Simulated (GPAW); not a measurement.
# AlN (P6_3mc) in GPAW: further runs

The runs below take AlN through relaxation of cell and atoms, with PBEsol, PBEsol+D3, PBEsol+D3(BJ), PBEsol+D3(BJ)+ATM, PBEsol+D4.

Program: GPAW 26.7.0. These are calculated values, not measurements. Logs are shortened: lines on timing, memory, paths and dates and some standing lists are left out, and cuts for length are marked. The log counts tension as positive stress, the text compression.

## 1. The structure

The structure is hexagonal, space group P6_3mc (No. 186). Conventional cell: a = 3.113 Å, b = 3.113 Å, c = 4.981 Å, α = 90.00°, β = 90.00°, γ = 120.00°. Al (site symmetry 3m) is surrounded by 4 N at 1.89 Å. N (site symmetry 3m) has 4 Al at 1.89 Å as nearest neighbours.

## 2. Relaxation of cell and atoms, PBEsol

run.py

```python
from ase import Atoms
from ase.filters import FrechetCellFilter
from ase.io import write
from ase.optimize import BFGS
from gpaw import GPAW, PW, setup_paths

setup_paths.insert(0, '.')

atoms = Atoms(['Al', 'Al', 'N', 'N'],
              cell=[[3.113, 0.0, 0.0],
                    [-1.5565, 2.695937082, 0.0],
                    [0.0, 0.0, 4.981]],
              scaled_positions=[[0.6666666667, 0.3333333333, 0.5],
                                [0.3333333333, 0.6666666667, 0.0],
                                [0.6666666667, 0.3333333333, 0.88],
                                [0.3333333333, 0.6666666667, 0.38]],
              pbc=True)

calc = GPAW(mode=PW(800),
            xc='PBEsol',
            kpts={'size': (7, 7, 4), 'gamma': True},
            occupations={'name': 'fermi-dirac', 'width': 0.05},
            nbands=18,
            convergence={'density': 1e-05, 'forces': 0.0001},
            maxiter=150,
            txt='gpaw.txt')
atoms.calc = calc
opt = BFGS(FrechetCellFilter(atoms), trajectory='relax.traj', logfile='-')
done = opt.run(fmax=0.02, steps=60)
calc.write('gs.gpw')
write('result.traj', atoms)
print('Converged:', done)
print('Cell:', atoms.cell.cellpar().round(4))
print('Volume:', round(atoms.get_volume(), 4))
print(atoms.get_scaled_positions().round(5))
```

Potentials or basis: PAW data sets generated in the run's folder for this functional, pw.

Run with:

```
> gpaw-setup -f PBEsol Al N
> OMP_NUM_THREADS=1 python run.py
```

gpaw.txt:

```text
__  _  _
 | _ |_)|_||  |
 |__||  | ||/\| - 26.7.0

Input parameters:
  mode=PW(ecut=800.0),
  convergence={'density': 1e-05, 'forces': 0.0001},
  kpts=MonkhorstPack(size=(7, 7, 4), gamma=True),
  maxiter=150,
  nbands=18,
  occupations=Occupations(name='fermi-dirac', width=0.05),
  xc=XC(name='PBEsol')

Diagonalizing LCAO Hamiltonian
Converting LCAO to pw mode

           N

           Al
        N

        Al

Atoms  # Å, Bohr magnetons
|   | symbol |         x |        y |        z |    initial magnetic moments |
|---|--------|-----------|----------|----------|-----------------------------|
| 0 |     Al |  1.556500 | 0.898646 | 2.490500 | ( 0.0000,  0.0000,  0.0000) |
| 1 |     Al | -0.000000 | 1.797291 | 0.000000 | ( 0.0000,  0.0000,  0.0000) |
| 2 |      N |  1.556500 | 0.898646 | 4.383280 | ( 0.0000,  0.0000,  0.0000) |
| 3 |      N | -0.000000 | 1.797291 | 1.892780 | ( 0.0000,  0.0000,  0.0000) |

Unit cell  # Å
| periodic |         x |        y |        z |  lengths |     angles |
|----------|-----------|----------|----------|----------|------------|
|      yes |  3.113000 | 0.000000 | 0.000000 | 3.113000 |  90.000000 |
|      yes | -1.556500 | 2.695937 | 0.000000 | 3.113000 |  90.000000 |
|      yes |  0.000000 | 0.000000 | 4.981000 | 4.981000 | 120.000000 |

Number of symmetries: 6
Symmetry operations  # r_c * U_cc + t_c -> r_c
|   | kind |            matrix            |
|---|------|------------------------------|
| 0 |  σ   |  1, 1, 0,  0,-1, 0,  0, 0, 1 |
| 1 |  E   |  1, 0, 0,  0, 1, 0,  0, 0, 1 |
| 2 |  C3  |  0, 1, 0, -1,-1, 0,  0, 0, 1 |
| 3 |  σ   |  0,-1, 0, -1, 0, 0,  0, 0, 1 |
| 4 |  σ   | -1, 0, 0,  1, 1, 0,  0, 0, 1 |
| 5 |  C3  | -1,-1, 0,  1, 0, 0,  0, 0, 1 |
[... 367 lines left out ...]
convergence criteria:
- Maximum integral of absolute [dens]ity change: 1e-05 electrons / valence electron
- Maximum change in the atomic [forces] across last 2 cycles: 0.0001 eV/Ang OR
Maximum error relative to the maximum force is below inf
- Maximum [total energy] change in last 3 cyles: 0.0005 eV / valence electron
- Maximum integral of absolute [eigenst]ate change: 4e-08 eV^2 / valence electron
maximum number of iterations: 150

SCF iterations
|iter     | |      energy | eigst |  dens |force |
|---------|-|-------------|-------|-------|------|
|iter:   1| |  -31.251933 | -2.48 |       |      |
|iter:   2| |  -31.251657 | -5.23 | -2.37 |      |
|iter:   3| |  -31.250140c| -4.10 | -2.41 |      |
|iter:   4| |  -31.250123c| -5.53 | -3.17 |      |
|iter:   5| |  -31.250125c| -7.52c| -3.83 |      |
|iter:   6| |  -31.250125c| -8.40c| -4.16 |      |
|iter:   7| |  -31.250125c| -9.43c| -5.33c|      |
|iter:   8| |  -31.250125c|-10.05c| -5.79c|-3.79 |
|iter:   9| |  -31.250125c|-11.17c| -6.63c|-4.94c|

Converged in 9 steps
Energy contributions relative to reference atoms: (reference = -16132.195633)

Energy contributions:
  Kinetic:          35.205196
  Coulomb:         -30.782721
  Zero:              0.158842
  External:          0.000000
  Xc:              -35.831443
  Entropy:          -0.000000
  Spinorbit:         0.000000
  ----------------------------
  Free energy:     -31.250125
  Extrapolated:    -31.250125

dipole moment: (-0.000000, -0.000001, 10.142029)  # |e|*Ang

Fermi level: 8.108
Eigenvalues  # (at kpt = [0.000, 0.000, 0.000])
| band index |      eig [eV] | occ [0-2] |
|------------|---------------|-----------|
|          0 |        -9.109 |     2.000 |
|          1 |        -6.923 |     2.000 |
|          2 |        -0.012 |     2.000 |
|          3 |         5.185 |     2.000 |
|          4 |         5.185 |     2.000 |
|          5 |         5.844 |     2.000 |
[... 192 lines left out ...]
convergence criteria:
- Maximum integral of absolute [dens]ity change: 1e-05 electrons / valence electron
- Maximum change in the atomic [forces] across last 2 cycles: 0.0001 eV/Ang OR
Maximum error relative to the maximum force is below inf
- Maximum [total energy] change in last 3 cyles: 0.0005 eV / valence electron
- Maximum integral of absolute [eigenst]ate change: 4e-08 eV^2 / valence electron
maximum number of iterations: 150

SCF iterations
|iter     | |      energy | eigst |  dens |force |
|---------|-|-------------|-------|-------|------|
|iter:   1| |  -31.255986 | -2.08 |       |      |
|iter:   2| |  -31.255254 | -4.82 | -2.18 |      |
|iter:   3| |  -31.251224c| -3.69 | -2.21 |      |
|iter:   4| |  -31.251156c| -5.11 | -2.99 |      |
|iter:   5| |  -31.251157c| -6.98 | -3.68 |      |
|iter:   6| |  -31.251158c| -8.05c| -3.97 |      |
|iter:   7| |  -31.251158c| -8.95c| -5.14c|      |
|iter:   8| |  -31.251158c| -9.59c| -5.58c|-3.51 |
|iter:   9| |  -31.251158c|-10.66c| -6.56c|-4.57c|

Converged in 9 steps
Energy contributions relative to reference atoms: (reference = -16132.195633)

Energy contributions:
  Kinetic:          34.826695
  Coulomb:         -30.482542
  Zero:              0.158893
  External:          0.000000
  Xc:              -35.754203
  Entropy:           0.000000
  Spinorbit:         0.000000
  ----------------------------
  Free energy:     -31.251158
  Extrapolated:    -31.251158

dipole moment: (-0.000000, -0.000001, 10.146876)  # |e|*Ang

Fermi level: 8.089
Eigenvalues  # (at kpt = [0.000, 0.000, 0.000])
| band index |      eig [eV] | occ [0-2] |
|------------|---------------|-----------|
|          0 |        -9.115 |     2.000 |
|          1 |        -6.938 |     2.000 |
|          2 |        -0.015 |     2.000 |
|          3 |         5.162 |     2.000 |
|          4 |         5.162 |     2.000 |
|          5 |         5.819 |     2.000 |
[... 40 lines left out ...]
        Al

Atoms  # Å, Bohr magnetons
|   | symbol |         x |        y |         z |    initial magnetic moments |
|---|--------|-----------|----------|-----------|-----------------------------|
| 0 |     Al |  1.557682 | 0.899328 |  2.489304 | ( 0.0000,  0.0000,  0.0000) |
| 1 |     Al | -0.000000 | 1.798657 | -0.005143 | ( 0.0000,  0.0000,  0.0000) |
| 2 |      N |  1.557682 | 0.899328 |  4.395389 | ( 0.0000,  0.0000,  0.0000) |
| 3 |      N | -0.000000 | 1.798657 |  1.900932 | ( 0.0000,  0.0000,  0.0000) |

Unit cell  # Å
| periodic |         x |         y |         z |  lengths |     angles |
|----------|-----------|-----------|-----------|----------|------------|
|      yes |  3.115365 |  0.000000 |  0.000000 | 3.115365 |  90.000000 |
|      yes | -1.557682 |  2.697985 | -0.000000 | 3.115365 |  90.000000 |
|      yes |  0.000000 | -0.000000 |  4.988893 | 4.988893 | 120.000000 |

Number of symmetries: 6
Symmetry operations  # r_c * U_cc + t_c -> r_c
|   | kind |            matrix            |
|---|------|------------------------------|
| 0 |  σ   |  1, 1, 0,  0,-1, 0,  0, 0, 1 |
| 1 |  E   |  1, 0, 0,  0, 1, 0,  0, 0, 1 |
| 2 |  C3  |  0, 1, 0, -1,-1, 0,  0, 0, 1 |
| 3 |  σ   |  0,-1, 0, -1, 0, 0,  0, 0, 1 |
| 4 |  σ   | -1, 0, 0,  1, 1, 0,  0, 0, 1 |
| 5 |  C3  | -1,-1, 0,  1, 0, 0,  0, 0, 1 |

BZ-sampling:
  Number of BZ points: 196
  Number of IBZ points: 28
[... 181 lines left out ...]
Gap: 4.101 eV
Transition (v -> c):
  (s=0, k=0, n=7, [0.00, 0.00, 0.00]) -> (s=0, k=0, n=8, [0.00, 0.00, 0.00])
No difference between direct/indirect transitions

Stress tensor  # eV/Ang^3
|         x |         y |         z |
|-----------|-----------|-----------|
| -0.003311 |  0.000000 |  0.000000 |
| -0.000000 | -0.003311 | -0.000000 |
|  0.000000 | -0.000000 | -0.001296 |

Forces  # eV/Ang
|        x |        y |        z |
|----------|----------|----------|
| -0.00000 |  0.00000 |  0.01351 |  # Al   0
|  0.00000 | -0.00000 |  0.01351 |  # Al   1
|  0.00000 |  0.00000 | -0.01327 |  # N    2
| -0.00000 |  0.00000 | -0.01324 |  # N    3

Interpolating wave functions to new cell

           N

           Al
        N

        Al

Atoms  # Å, Bohr magnetons
|   | symbol |         x |        y |         z |    initial magnetic moments |
|---|--------|-----------|----------|-----------|-----------------------------|
| 0 |     Al |  1.558732 | 0.899934 |  2.490521 | ( 0.0000,  0.0000,  0.0000) |
| 1 |     Al | -0.000000 | 1.799869 | -0.005100 | ( 0.0000,  0.0000,  0.0000) |
| 2 |      N |  1.558732 | 0.899934 |  4.397430 | ( 0.0000,  0.0000,  0.0000) |
| 3 |      N | -0.000000 | 1.799869 |  1.901798 | ( 0.0000,  0.0000,  0.0000) |

Unit cell  # Å
| periodic |         x |         y |         z |  lengths |     angles |
|----------|-----------|-----------|-----------|----------|------------|
|      yes |  3.117465 | -0.000000 | -0.000000 | 3.117465 |  90.000000 |
|      yes | -1.558732 |  2.699803 |  0.000000 | 3.117465 |  90.000000 |
|      yes | -0.000000 |  0.000000 |  4.991241 | 4.991241 | 120.000000 |

Number of symmetries: 6
Symmetry operations  # r_c * U_cc + t_c -> r_c
|   | kind |            matrix            |
|---|------|------------------------------|
| 0 |  σ   |  1, 1, 0,  0,-1, 0,  0, 0, 1 |
| 1 |  E   |  1, 0, 0,  0, 1, 0,  0, 0, 1 |
| 2 |  C3  |  0, 1, 0, -1,-1, 0,  0, 0, 1 |
| 3 |  σ   |  0,-1, 0, -1, 0, 0,  0, 0, 1 |
| 4 |  σ   | -1, 0, 0,  1, 1, 0,  0, 0, 1 |
| 5 |  C3  | -1,-1, 0,  1, 0, 0,  0, 0, 1 |

BZ-sampling:
  Number of BZ points: 196
  Number of IBZ points: 28
[... 164 lines left out ...]
|          2 |        -0.027 |     2.000 |
|          3 |         5.139 |     2.000 |
|          4 |         5.139 |     2.000 |
|          5 |         5.796 |     2.000 |
[... 8 lines left out ...]
|         14 |        18.992 |     0.000 |
|         15 |        18.992 |     0.000 |
|        ... |               |           |
|         17 |        20.364 |     0.000 |

Gap: 4.084 eV
Transition (v -> c):
  (s=0, k=0, n=7, [0.00, 0.00, 0.00]) -> (s=0, k=0, n=8, [0.00, 0.00, 0.00])
No difference between direct/indirect transitions

Stress tensor  # eV/Ang^3
|         x |         y |        z |
|-----------|-----------|----------|
| -0.000734 |  0.000000 | 0.000000 |
|  0.000000 | -0.000734 | 0.000000 |
| -0.000000 |  0.000000 | 0.000560 |

Forces  # eV/Ang
|        x |        y |        z |
|----------|----------|----------|
|  0.00000 |  0.00000 |  0.01073 |  # Al   0
| -0.00000 |  0.00000 |  0.01073 |  # Al   1
|  0.00000 | -0.00000 | -0.01046 |  # N    2
|  0.00000 |  0.00000 | -0.01044 |  # N    3

# Writing to gs.gpw (mode='')
```

It took 67 s on 1 thread of Intel Xeon 6975P-C (Granite Rapids), shared host; peak memory 0.21 GiB.

What came out:

| Quantity | Value |
| --- | --- |
| Free energy | -31.2518 eV |
| Relaxed volume | 10.50 Å³/atom |
| Relaxed cell | a = 3.117 Å, b = 3.117 Å, c = 4.991 Å, α = 90.00°, β = 90.00°, γ = 120.00° |
| Space group after relaxing (to 0.05 Å) | P6_3mc (No. 186) |
| Energy gained by relaxing | 0.7 meV/atom |
| Ionic steps | 5 |
| Pressure after relaxing | 0.0 GPa |
| Largest force after relaxing | 0.011 eV/Å |
| Band gap on the k mesh | 4.08 eV, direct |

Forces on the atoms (eV/Å):
```
Al   0.000  0.000  0.011
Al   0.000  0.000  0.011
N    0.000  0.000 -0.010
N    0.000  0.000 -0.010
```

Stress tensor (GPa, compression positive):
```
 0.12  0.00  0.00
 0.00  0.12  0.00
 0.00  0.00 -0.09
```

Step by step:
| step | energy change (eV) | largest force (eV/Å) | pressure (GPa) | volume (Å³) |
| --- | --- | --- | --- | --- |
| 1 | 0.0000 | 0.1341 | 1.10 | 41.80 |
| 2 | -0.0012 | 0.0777 | 0.92 | 41.84 |
| 3 | -0.0023 | 0.0086 | 0.54 | 41.91 |
| 4 | -0.0024 | 0.0135 | 0.42 | 41.93 |
| 5 | -0.0029 | 0.0107 | 0.05 | 42.01 |

Final structure:
```
Al N
1.0
     3.11746    0.00000    0.00000
    -1.55873    2.69980    0.00000
     0.00000    0.00000    4.99124
Al N
2 2
Direct
  0.66667 0.33333 0.49898
  0.33333 0.66667 0.99898
  0.66667 0.33333 0.88103
  0.33333 0.66667 0.38103
```

Caveat: the real-space grid changes only in steps as the cell moves. Zero-point motion and thermal expansion aren't in these numbers.

## 3. Relaxation of cell and atoms, PBEsol+D3

Changes to run.py since step 2:

```diff
@@ -1,2 +1,3 @@
 from ase import Atoms
+from ase.calculators.mixing import SumCalculator
 from ase.filters import FrechetCellFilter
@@ -4,2 +5,3 @@
 from ase.optimize import BFGS
+from dftd3.ase import DFTD3
 from gpaw import GPAW, PW, setup_paths
@@ -26,3 +28,3 @@
             txt='gpaw.txt')
-atoms.calc = calc
+atoms.calc = SumCalculator([calc, DFTD3(method='pbesol', damping='d3zero')])
 opt = BFGS(FrechetCellFilter(atoms), trajectory='relax.traj', logfile='-')
```

Potentials or basis: PAW data sets generated in the run's folder for this functional, pw.

Run with:

```
> gpaw-setup -f PBEsol Al N
> OMP_NUM_THREADS=1 python run.py
```

Run time: 58 s. Hardware: 1 thread of Intel Xeon 6975P-C (Granite Rapids), shared host; peak memory 0.21 GiB.

The run converged. Its results:

```
Free energy                            : -31.7577 eV
Relaxed volume                         : 10.39 Å³/atom
Relaxed cell                           : a = 3.106 Å, b = 3.106 Å, c = 4.976 Å, α = 90.00°, β = 90.00°, γ = 120.00°
Space group after relaxing (to 0.05 Å) : P6_3mc (No. 186)
Energy gained by relaxing              : 0.3 meV/atom
Ionic steps                            : 5
Pressure after relaxing                : 0.0 GPa
Largest force after relaxing           : 0.010 eV/Å
Band gap on the k mesh                 : 4.18 eV, direct
Dispersion energy per atom             : -0.128 eV
```

Forces in eV/Å, atoms in the order of the input:
```
Al   0.000  0.000  0.010
Al   0.000  0.000  0.010
N    0.000  0.000 -0.010
N    0.000  0.000 -0.010
```

Stress tensor (GPa, compression positive):
```
 0.01  0.00  0.00
 0.00  0.01  0.00
 0.00  0.00 -0.10
```

Step by step:
```
step  energy change (eV)  largest force (eV/Å)  pressure (GPa)  volume (Å³)
   1              0.0000                0.1213           -1.18        41.80
   2             -0.0009                0.0698           -1.03        41.77
   3             -0.0013                0.0168           -0.62        41.68
   4             -0.0013                0.0201           -0.47        41.65
   5             -0.0011                0.0099           -0.03        41.56
```

Final structure:
```
Al N
1.0
     3.10572    0.00000    0.00000
    -1.55286    2.68963    0.00000
     0.00000    0.00000    4.97582
Al N
2 2
Direct
  0.66667 0.33333 0.49912
  0.33333 0.66667 0.99912
  0.66667 0.33333 0.88089
  0.33333 0.66667 0.38089
```

Levels at points of the mesh, in eV from the valence-band top:
```
           k point  band 4  band 5  band 6  band 7  band 8  band 9  band 10  band 11  band 12  band 13
(0.00, 0.00, 0.00)   -0.87   -0.87   -0.22   -0.22    0.00    4.18     6.62    10.55    11.07    11.07
(0.00, 0.00, 0.50)   -3.38   -0.55   -0.55   -0.55   -0.55    6.44     6.44    10.25    10.25    11.39
```

Caveat: the real-space grid changes only in steps as the cell moves. Expect the measured gap to be larger: semilocal functionals such as PBEsol lack the derivative discontinuity.

## 4. Relaxation of cell and atoms, PBEsol+D3(BJ)

Changes to run.py since step 3:

```diff
@@ -28,3 +28,3 @@
             txt='gpaw.txt')
-atoms.calc = SumCalculator([calc, DFTD3(method='pbesol', damping='d3zero')])
+atoms.calc = SumCalculator([calc, DFTD3(method='pbesol', damping='d3bj')])
 opt = BFGS(FrechetCellFilter(atoms), trajectory='relax.traj', logfile='-')
```

Run with:

```
> gpaw-setup -f PBEsol Al N
> OMP_NUM_THREADS=1 python run.py
```

It took 50 s on 1 thread of Intel Xeon 6975P-C (Granite Rapids), shared host; peak memory 0.26 GiB.

Results (log left out):

```yaml
Free_energy: -32.1534 eV
Relaxed_volume: 10.33 Å³/atom
Relaxed_cell: a = 3.100 Å, b = 3.100 Å, c = 4.962 Å, α = 90.00°, β = 90.00°, γ = 120.00°
Space_group_after_relaxing_to_0.05_Å: P6_3mc (No. 186)
Energy_gained_by_relaxing: 0.7 meV/atom
Ionic_steps: 5
Pressure_after_relaxing: 0.0 GPa
Largest_force_after_relaxing: 0.011 eV/Å
Band_gap_on_the_k_mesh: 4.23 eV, direct
Dispersion_energy_per_atom: -0.228 eV
```

Forces on the atoms (eV/Å):
```
Al   0.000  0.000  0.011
Al   0.000  0.000  0.011
N    0.000  0.000 -0.010
N    0.000  0.000 -0.010
```

Stress tensor (GPa, compression positive):
```
 0.18  0.00  0.00
 0.00  0.18  0.00
 0.00  0.00 -0.30
```

The path:
```
step  energy change (eV)  largest force (eV/Å)  pressure (GPa)  volume (Å³)
   1              0.0000                0.1345           -2.41        41.80
   2             -0.0016                0.0795           -2.08        41.73
   3             -0.0030                0.0460           -0.96        41.50
   4             -0.0031                0.0454           -0.64        41.43
   5             -0.0029                0.0106            0.02        41.30
```

Final structure:
```
Al N
1.0
     3.10025    0.00000    0.00000
    -1.55012    2.68489    0.00000
     0.00000    0.00000    4.96215
Al N
2 2
Direct
  0.66667 0.33333 0.49890
  0.33333 0.66667 0.99890
  0.66667 0.33333 0.88111
  0.33333 0.66667 0.38111
```

Levels at points of the mesh, in eV from the valence-band top:
```csv
k point,band 6,band 7,band 8,band 9,band 10,band 11
"(0.00, 0.00, 0.00)",-0.23,-0.23,0.00,4.23,6.65,10.60
"(0.00, 0.00, 0.50)",-0.57,-0.57,-0.57,6.48,6.48,10.30
```

Caveat: the real-space grid changes only in steps as the cell moves.

(Part 1 of 2 ends here.)
